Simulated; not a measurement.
# SiO2 (P2_1): settings compared

One crystal, SiO2, is run at these levels: BLYP, PBE; tasks: relaxation of cell and atoms, single point.

Program: an electronic-structure code. These are calculated values, not measurements. Logs are shortened: lines on timing, memory, paths and dates and some standing lists are left out, and cuts for length are marked.

### Step 1. The structure

Symmetry: P2_1, No. 4, monoclinic system. The conventional cell has a = 5.187 Å, b = 8.465 Å, c = 5.227 Å, α = 90.00°, β = 119.22°, γ = 90.00°. Around Si (site symmetry 1) lie 4 O at 1.61 to 1.62 Å. Si (site symmetry 1) has 4 O at 1.61 to 1.62 Å as nearest neighbours. Around O (site symmetry 1) lie 2 Si at 1.61 Å. Around O (site symmetry 1) lie 2 Si at 1.62 Å. O (site symmetry 1) is surrounded by 2 Si at 1.62 Å. O (site symmetry 1) is surrounded by 2 Si at 1.62 Å.

The cell comes from a database or a generator and needn't be the stable form of this composition.

### Step 2. Relaxation of cell and atoms, BLYP

File input.yaml:

```yaml
crystal:
  lattice:
    - [5.186797, 0.0, 0.0]
    - [0.0, 8.464716, 0.0]
    - [-2.551056, 0.0, 4.561638]
  atoms:
    - { symbol: Si, position: [0.710899, 0.56358, 0.314319] }
    - { symbol: Si, position: [0.289101, 0.06358, 0.685681] }
    - { symbol: Si, position: [0.377582, 0.43879, 0.647607] }
    - { symbol: Si, position: [0.622418, 0.93879, 0.352393] }
    - { symbol: O, position: [0.666483, 0.751141, 0.334017] }
    - { symbol: O, position: [0.436291, 0.965108, 0.523759] }
    - { symbol: O, position: [0.559183, 0.512241, 0.973595] }
    - { symbol: O, position: [0.333517, 0.251141, 0.665983] }
    - { symbol: O, position: [0.563709, 0.465108, 0.476241] }
    - { symbol: O, position: [0.440817, 0.012241, 0.026405] }
    - { symbol: O, position: [0.061371, 0.526641, 0.470936] }
    - { symbol: O, position: [0.938629, 0.026641, 0.529064] }
hamiltonian:
  xc: blyp
  pseudopotentials: { kind: paw }
kpoints:
  mp_grid: { grid: [6, 3, 6] }
scf:
  occupations: { method: fermi_dirac, width: 0.05 }
output:
  forces: true
  stress: true
  eigenvalues: true
relax:
  f_tol: 0.01
  max_steps: 40
  cell: { stress_tol: 0.05 }
```

Potentials or basis: built-in PAW.

Launch:

```sh
$ dft run input.yaml --threads 4 --pin off --max-ram 11264MiB --backend cpu --events-out ev --progress --plain --runs-dir out
```

Log:

```text
Warning: RAYON_NUM_THREADS=4 ignored (pool sized by the plan → 4); use --threads N
Engine: dft, aarch64-unknown-linux-gnu
Pseudopotentials: kind: paw
Pseudopotential: Si, paw, valence charge 4, recommended cutoff 420 eV (normal), Si.paw
Pseudopotential: O, paw, valence charge 6, recommended cutoff 420 eV (normal), O.paw
Functional definition: BLYP
  parameter beta = 0.0042
  parameter a = 0.04918
  parameter b = 0.132
  parameter c = 0.2533
  parameter d = 0.349
  exchange = b88_x(beta = beta)
  correlation = lyp_c(a = a, b = b, c = c, d = d)
Crystal: 12 atoms, lattice volume = 200.278 Å³
Basis set: ecut = 420 eV, 3945 PW (Γ), exchange–correlation on 72×120×72 points (8 copies of the dense FFT grid, shifted against one another)
Bands: 44, of which v1, the nominal top of the filled ones, is band 32 counted from 1 (31 counted from 0)
Symmetry: 2 space group operations
Space group: P21 (ITA 4), of the structure as read, at distance tolerance 5.9e-5 Å
k-points: 40 of 108 (time reversal used)
Non-local potential: Si, projectors of the file, l = 0: 2, l = 1: 2, l = 2: 2
Non-local potential: O, projectors of the file, l = 0: 2, l = 1: 2, l = 2: 1
PAW form: soft (Blöchl's): semilocal exchange-correlation on the pseudo side does not see the compensation charge
PAW frozen core: Si, regenerated for the run's functional, and the local potential with it (the file was generated under x = pbe(κ = 0.804, μ = 0.2195149727645171), c = pbe(β = 0.06672455060314922))
PAW frozen core: O, regenerated for the run's functional, and the local potential with it (the file was generated under x = pbe(κ = 0.804, μ = 0.2195149727645171), c = pbe(β = 0.06672455060314922))
PAW one-centre angular grid: Si, 110 points (default); XC on 64 Gauss nodes
PAW one-centre angular grid: O, 110 points (default); XC on 64 Gauss nodes
Initial density: superposition of atomic densities (neutral atoms: chi_scale 0, normalization atom), corrected by the library's trained network
Initial wavefunctions: pseudopotential atomic-orbital guess
Functional: x = b88, c = lyp
SCF iter   1: F=—  HF=-7127.433937 eV  |F-HF|=—  |Δ(HF+E_count)|=         —  Δρ=1.16e-2  dr2=1.48e-1  ethr=1.77e-3  ⟨swp⟩=7.0  Hψ=9388  notcnv=0  defer=50
preconditioner: auto → Resta (q_TF=auto, 2.256 Å⁻¹)  ε∞=2.6  [insulator: Δε(μ)=5.527 eV  Ē_g=16.452 eV  σ=0.050 eV  W_gap=1.00  n_scr=36 (ndim 8)  ℏωp=21.0 eV  f_vac=0.307  D(μ)=0.00/eV (n_scr^D=0)  ε∞_Penn≈2.6]
SCF iter   2: F=—  HF=-7127.388450 eV  |F-HF|=—  |Δ(HF+E_count)|=   4.55e-2  Δρ=1.57e-3  dr2=3.78e-3  ethr=2.31e-4  ⟨swp⟩=2.1  Hψ=3434  notcnv=0  defer=254
SCF iter   3: F=—  HF=-7127.388615 eV  |F-HF|=—  |Δ(HF+E_count)|=   1.65e-4  Δρ=7.96e-4  dr2=6.23e-4  ethr=5.91e-6  ⟨swp⟩=2.0  Hψ=2614  notcnv=0  defer=254
SCF iter   4: F=—  HF=-7127.389024 eV  |F-HF|=—  |Δ(HF+E_count)|=   4.09e-4  Δρ=8.25e-5  dr2=1.66e-5  ethr=9.73e-7  ⟨swp⟩=2.0  Hψ=2297  notcnv=0  defer=254
SCF iter   5: F=—  HF=-7127.389016 eV  |F-HF|=—  |Δ(HF+E_count)|=   7.95e-6  Δρ=6.06e-5  dr2=5.82e-6  ethr=2.60e-8  ⟨swp⟩=2.0  Hψ=2783  notcnv=0  defer=254
SCF iter   6: F=—  HF=-7127.389016 eV  |F-HF|=—  |Δ(HF+E_count)|=   7.94e-7  Δρ=2.48e-5  dr2=8.60e-7  ethr=9.09e-9  ⟨swp⟩=2.0  Hψ=2752  notcnv=0  defer=254
SCF iter   7: F=-7127.389015 eV  HF=-7127.389015 eV  |F-HF|=1.51e-8  |Δ(HF+E_count)|=   2.32e-7  Δρ=5.33e-6  dr2=4.67e-8  ethr=1.56e-10  ⟨swp⟩=12.0  Hψ=9827  notcnv=0
SCF 1 converged in 7 iterations: F = -7127.389015 eV  dr2 = 4.67e-8
relax step   1: F+E_penalty+E_count = -7127.38901528 eV  Δ(F+E_penalty+E_count) = +0.000e0 eV  max|allowed force component| = 4.176e-2 eV/Å  Δτ_max = 0.0000 Å  P = +1.119 GPa  Ω = 200.278 Å³  (7 SCF iters, dr2 threshold 1.00e-7 eV, accepted)
Crystal: 12 atoms, lattice volume = 200.906 Å³
Basis set: ecut = 420 eV, 3951 PW (Γ), exchange–correlation on 72×120×72 points (8 copies of the dense FFT grid, shifted against one another)
Initial density: handed on by an earlier stage of this run
Initial wavefunctions: those handed on with the density
iter 1 solved again at ethr=2.40e-6 eV; its pass at ethr=3.10e-3 eV (dr2=1.53e-3 eV) is discarded
SCF iter   1: F=—  HF=-7127.391287 eV  |F-HF|=—  |Δ(HF+E_count)|=         —  Δρ=9.09e-4  dr2=1.37e-3  ethr=2.40e-6  ⟨swp⟩=3.0  Hψ=6952  notcnv=0
[... 275 lines left out ...]
SCF iter   5: F=—  HF=-7127.433006 eV  |F-HF|=—  |Δ(HF+E_count)|=  2.68e-10  Δρ=2.80e-7  dr2=2.01e-10  ethr=1.00e-12  ⟨swp⟩=7.5  Hψ=7489  notcnv=0
SCF iter   6: F=-7127.433006 eV  HF=-7127.433006 eV  |F-HF|=4.55e-11  |Δ(HF+E_count)|=  1.72e-10  Δρ=2.60e-7  dr2=1.04e-10  ethr=1.00e-12  ⟨swp⟩=4.4  Hψ=5858  notcnv=0
SCF 23 converged in 6 iterations: F = -7127.433006 eV  dr2 = 1.04e-10
relax step  23: F+E_penalty+E_count = -7127.43300648 eV  Δ(F+E_penalty+E_count) = +2.528e-3 eV  max|allowed force component| = 3.497e-3 eV/Å  Δτ_max = 0.0000 Å  P = +0.009 GPa  Ω = 196.051 Å³  stress off target by 1.94e-2 GPa  SCF on the basis re-selected at this cell (its energy is not comparable with the rows above)  (6 SCF iters)
basis re-selected at this cell: Δ(F+E_penalty+E_count) = +2.528e-3 eV, ΔP = -0.012 GPa vs the last step (what re-selecting the basis moved, of the pressure what is left beyond the Pulay correction that the steps carried, after the strain that the cell walked since its last selection, with what the two solves' SCF thresholds leave and, on support functions, any second-order correction that the steps lacked; it is no measure of the basis error at this ecutwfc). This SCF's stress stands 1.94e-2 GPa from its target on what of the cell is left free (relax.cell.stress_tol is 5.00e-2 GPa) and its largest allowed force component is 3.50e-3 eV/Å (relax.f_tol is 1.00e-2 eV/Å): within both
SCF converged after 6 iterations
Free energy (F): -7127.433006 eV
Harris-Foulkes:  -7127.433006 eV  (|F-HF|=4.55e-11)
Internal energy: -7127.433006 eV  (E = F + TS)
E sigma→0 (E₀):  -7127.433006 eV
Fermi energy:    3.420274 eV
--- Per-component energies (eV) ---
  E_band       = -398.532961
  E_kinetic    = 1605.579627
  E_local      = -4996.237029  (includes V_loc(G=0)·N_el)
  E_nonlocal   = 487.335959
  E_hartree    = 1874.322794
  E_xc         = -804.848218
  E_vxc        = -930.527306  (∫ρ·V_xc dr)
  E_paw        = -3367.708221  (= ΣΔE_a)
  E_vpaw       = -313.351342  (= ΣTr[D̂ρ^β])
  E_aug_tail   = 0.021256  (compensation charges beyond the density's cutoff)
  E_ewald      = -1925.979002
  E_core_change = 0.079827  (= ΣΔE_core)
  E_smearing   = -0.000000  (= −TS)
  E_closure    = -0.000000  (closes the sum)
  Σ components = -7127.433006   (vs F -7127.433006, Δ=0.00e0)
--- Forces (eV/Å), atoms counted from 1 ---
  atom   1  Si    -0.00081134     0.00232248    -0.00256950
  atom   2  Si     0.00081134     0.00232248     0.00256950
  atom   3  Si     0.00254679    -0.00262863     0.00227923
  atom   4  Si    -0.00254679    -0.00262863    -0.00227923
  atom   5  O      0.00080219     0.00306102     0.00115076
  atom   6  O      0.00158400    -0.00069343    -0.00117793
  atom   7  O      0.00115814    -0.00204185    -0.00349672
  atom   8  O     -0.00080219     0.00306102    -0.00115076
  atom   9  O     -0.00158400    -0.00069343     0.00117793
  atom  10  O     -0.00115814    -0.00204185     0.00349672
  atom  11  O      0.00124289    -0.00004822     0.00042927
  atom  12  O     -0.00124289    -0.00004822    -0.00042927
  max |Σ_I F_I| component: 5.73e-5 eV/Å
--- Stress (GPa, compression-positive) ---
        0.013542       0.000000      -0.006579
        0.000000       0.019422       0.000000
       -0.006580       0.000000      -0.006694
  P = ⅓ Tr σ = 0.0088 GPa (0.088 kbar)
--- Band table (eV; the first three rows and the last of 40) ---
  k-point 0: bands = ["-18.5297", "-18.1304", "-17.2030", "-16.5803", "-16.5779", "-16.5673", "-16.5542", "-16.5481", "-8.9883", "-7.8166", "-5.8462", "-5.0861", "-5.0479", "-4.9569", "-4.8646", "-4.7300", "-2.2659", "-1.9162", "-1.7167", "-1.6580", "-1.5029", "-1.2633", "-1.2359", "-1.2022", "-1.1900", "-1.1351", "-0.4163", "-0.1517", "0.1824", "0.2596", "0.5486", "0.6102", "6.0853", "8.2056", "8.9691", "9.4736", "9.6580", "9.8859", "9.9205", "10.6184", "10.8084", "10.9622", "12.1580", "12.2650"]
  k-point 1: bands = ["-18.4607", "-18.0544", "-17.2870", "-16.6705", "-16.5869", "-16.5818", "-16.5733", "-16.5634", "-8.7938", "-7.6220", "-6.0641", "-5.0682", "-5.0328", "-4.9737", "-4.7911", "-4.6514", "-2.2832", "-1.9146", "-1.7964", "-1.6239", "-1.5544", "-1.4404", "-1.3719", "-1.2295", "-1.0913", "-0.9683", "-0.4640", "-0.3651", "0.1001", "0.2001", "0.4310", "0.6216", "6.4338", "8.5214", "9.0638", "9.5415", "9.7629", "9.7682", "10.3380", "10.5487", "10.7101", "11.2749", "11.5404", "12.0036"]
  k-point 2: bands = ["-18.2765", "-17.8491", "-17.5091", "-16.9647", "-16.6030", "-16.5897", "-16.5804", "-16.5744", "-8.3162", "-7.1426", "-6.5443", "-5.3800", "-4.8947", "-4.8313", "-4.6370", "-4.5501", "-2.3188", "-1.9267", "-1.8798", "-1.8612", "-1.7431", "-1.5063", "-1.4497", "-1.2301", "-0.9543", "-0.7396", "-0.6671", "-0.5680", "-0.1547", "0.0752", "0.1608", "0.6386", "7.3047", "9.1723", "9.2928", "9.5646", "9.7300", "9.9947", "10.4396", "10.5083", "10.7388", "11.2052", "11.6844", "11.8921"]
  k-point 39: bands = ["-18.0691", "-17.9107", "-17.4480", "-17.2565", "-16.5943", "-16.5906", "-16.5755", "-16.5714", "-7.8222", "-7.4357", "-6.3088", "-5.8896", "-4.7724", "-4.7276", "-4.5546", "-4.5458", "-2.2770", "-2.2040", "-2.0083", "-1.9360", "-1.6073", "-1.5939", "-1.3653", "-1.2868", "-1.0064", "-0.8442", "-0.3953", "-0.3370", "-0.1236", "-0.0290", "0.1357", "0.3894", "8.4257", "8.7349", "9.1513", "9.2410", "10.0116", "10.3392", "10.5025", "10.6404", "10.9584", "10.9920", "11.4647", "11.5783"]
--- Relaxed structure (21 steps of the walk, 19 accepted, 2 SCFs on fresh bases) ---
  F+E_penalty+E_count = -7127.43300648 eV   max|allowed force component| = 3.497e-3 eV/Å   (the final SCF, on the basis selected at the relaxed cell)
  cell:  # Å, volume = 196.0515 Å³
    - [5.13254871279911, -5.3435433965867345e-18, -0.024065180049706137]
    - [-8.720521987998001e-18, 8.519113687590027, -3.2046153219023765e-17]
    - [-2.545539343234375, -1.464153201797993e-17, 4.495698401859693]
  atoms:
    - { symbol: Si, position: [0.7174929800522386, 0.5638990867719074, 0.3308409840978534] }
    - { symbol: Si, position: [0.28250701994776095, 0.06389908677190737, 0.6691590159021463] }
    - { symbol: Si, position: [0.3869408587842688, 0.438603957473366, 0.6698296544106563] }
    - { symbol: Si, position: [0.6130591412157311, 0.9386039574733659, 0.33017034558934355] }
    - { symbol: O, position: [0.6600795414429218, 0.7512436089666781, 0.3200831706960755] }
    - { symbol: O, position: [0.48806058548906606, 0.9722107663170465, 0.5589016793737932] }
    - { symbol: O, position: [0.6317649551191945, 0.5011084356727961, 1.0004436086093758] }
    - { symbol: O, position: [0.3399204585570781, 0.2512436089666785, 0.6799168293039242] }
    - { symbol: O, position: [0.5119394145109338, 0.47221076631704684, 0.4410983206262065] }
    - { symbol: O, position: [0.36823504488080544, 0.0011084356727960503, -0.00044360860937592674] }
    - { symbol: O, position: [0.07126205610365094, 0.5304351447982053, 0.5597513737071764] }
    - { symbol: O, position: [0.9287379438963491, 0.03043514479820536, 0.44024862629282335] }
```

Run time: 3.9 min. Hardware: 4 threads of Arm Neoverse V1, shared host; peak memory 0.57 GiB.

Results:

```
Free energy                            : -7127.4330 eV
Relaxed volume                         : 16.34 Å³/atom
Relaxed cell                           : a = 5.133 Å, b = 8.519 Å, c = 5.166 Å, α = 90.00°, β = 119.79°, γ = 90.00°
Space group after relaxing (to 0.05 Å) : C222_1 (No. 20)
Energy gained by relaxing              : 3.7 meV/atom
Ionic steps                            : 21
Pressure after relaxing                : 0.0 GPa
Largest force after relaxing           : 0.004 eV/Å
Band gap on the k mesh                 : 5.44 eV, indirect (least direct gap 5.48 eV)
```

Forces on the atoms (eV/Å):
```
Si  -0.001  0.002 -0.003
Si   0.001  0.002  0.003
Si   0.003 -0.003  0.002
Si  -0.003 -0.003 -0.002
O    0.001  0.003  0.001
O    0.002 -0.001 -0.001
O    0.001 -0.002 -0.003
O   -0.001  0.003 -0.001
O   -0.002 -0.001  0.001
O   -0.001 -0.002  0.003
O    0.001  0.000  0.000
O   -0.001  0.000  0.000
```

The path:
```csv
step,energy change (eV),largest force (eV/Å),volume (Å³)
1,0.0000,0.0465,200.28
2,-0.0018,0.0338,200.91
3,-0.0013,0.0207,201.54
4,-0.0088,0.0125,200.12
5,-0.0174,0.0578,197.71
6,-0.0150,0.0220,198.70
7,-0.0161,0.0221,198.51
8,-0.0207,0.0779,198.11
9,-0.0306,0.1445,197.03
10,-0.0373,0.1028,196.77
11,-0.0470,0.0265,196.32
12,-0.0539,0.0153,195.91
13,-0.0541,0.0248,196.55
14,-0.0540,0.0745,196.62
15,-0.0545,0.0615,196.62
16,-0.0543,0.0075,196.74
17,-0.0544,0.0090,196.72
18,-0.0438,0.0097,196.72
19,-0.0450,0.0324,196.45
20,-0.0465,0.0044,196.05
21,-0.0440,0.0043,196.05
```

Final structure:
```xyz
12
Lattice="5.1325 0.0000 -0.0241 0.0000 8.5191 0.0000 -2.5455 0.0000 4.4957" Properties=species:S:1:pos:R:3 pbc="T T T"
Si    2.8404    4.8039    1.4701
Si   -0.2534    0.5444    3.0015
Si    0.2809    3.7365    3.0020
Si    2.3061    7.9961    1.4696
O     2.5731    6.3999    1.4231
O     1.0823    8.2824    2.5009
O     0.6959    4.2690    4.4825
O     0.0139    2.1404    3.0485
O     1.5047    4.0228    1.9707
O     1.8911    0.0094   -0.0109
O    -1.0591    4.5188    2.5148
O     3.6461    0.2593    1.9569
```

Caveat: odd divisions of the mesh miss points on the zone boundary, where band edges often lie, so the gap on the mesh can be too wide; the plane-wave basis is chosen anew once the cell has moved, so the energies of steps on either side of that aren't comparable; the pressure holds a Pulay correction of +0.6 GPa for the finite cutoff; the PAW data sets come from PBE, with cores solved anew for the run's functional, which leaves a small shift of forces and pressure. As with any semilocal functional, this BLYP gap is likely too small.

[end of part 1 of 2]
